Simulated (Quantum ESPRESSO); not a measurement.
AgBr in Quantum ESPRESSO: convergence with density cutoff

Input of the first run (density cutoff 180 Ry); the others differ in this setting and in those tied to it:

Contents of pw.in:

```
&CONTROL
  calculation = 'scf'
  prefix = 'pwscf'
  outdir = './tmp'
  pseudo_dir = './pseudo'
  tprnfor = .true.
  tstress = .true.
  disk_io = 'nowf'
/
&SYSTEM
  ibrav = 0
  nat = 2
  ntyp = 2
  ecutwfc = 45
  ecutrho = 180
  nbnd = 20
  occupations = 'smearing'
  smearing = 'gaussian'
  degauss = 0.00367493
/
&ELECTRONS
  conv_thr = 4d-10
  electron_maxstep = 120
  mixing_beta = 0.5
/
ATOMIC_SPECIES
Ag   107.8682 ag_pbe_v1.4.uspp.F.UPF
Br    79.9040 br_pbe_v1.4.uspp.F.UPF
CELL_PARAMETERS angstrom
   0.0000000000    2.8701500000    2.8701500000
   2.8701500000    0.0000000000    2.8701500000
   2.8701500000    2.8701500000    0.0000000000
ATOMIC_POSITIONS crystal
Ag    -0.0303180000    0.0065140000   -0.0070140000
Br     0.5011270000    0.4713350000    0.4787900000
K_POINTS automatic
7 7 7 0 0 0
```

Potentials or basis: GBRV 1.5 PBE.

Run with:

```bash
$ OMP_NUM_THREADS=1 pw.x -in pw.in > pw.out
```

The cell isn't the ideal one: atoms moved at random, drawn with an rms of 0.15 Å.

Hardware: 1 thread of Arm Neoverse V1, on a shared host.

```tsv
density cutoff	energy less the tightest run, at zero smearing (meV/atom)	pressure (GPa)	SCF cycles	CPU time (s)	peak memory (GiB)
180 Ry	-0.30	2.34	9	100	0.16
225 Ry	-0.59	2.37	9	110	0.17
270 Ry	0.05	2.33	9	110	0.19
315 Ry	-0.05	2.35	9	110	0.22
360 Ry	0.08	2.33	9	110	0.24
450 Ry	0.05	2.34	9	110	0.29
540 Ry	0.01	2.34	9	120	0.35
720 Ry	0.00	2.33	9	120	0.48
```

Against the tightest run, the energy stays within 1 meV/atom from 180 Ry on; the pressure stays within 0.1 GPa from 180 Ry on. The tightest run that finished is the yardstick and may itself not be fully converged.

Quantum ESPRESSO was version 7.5.
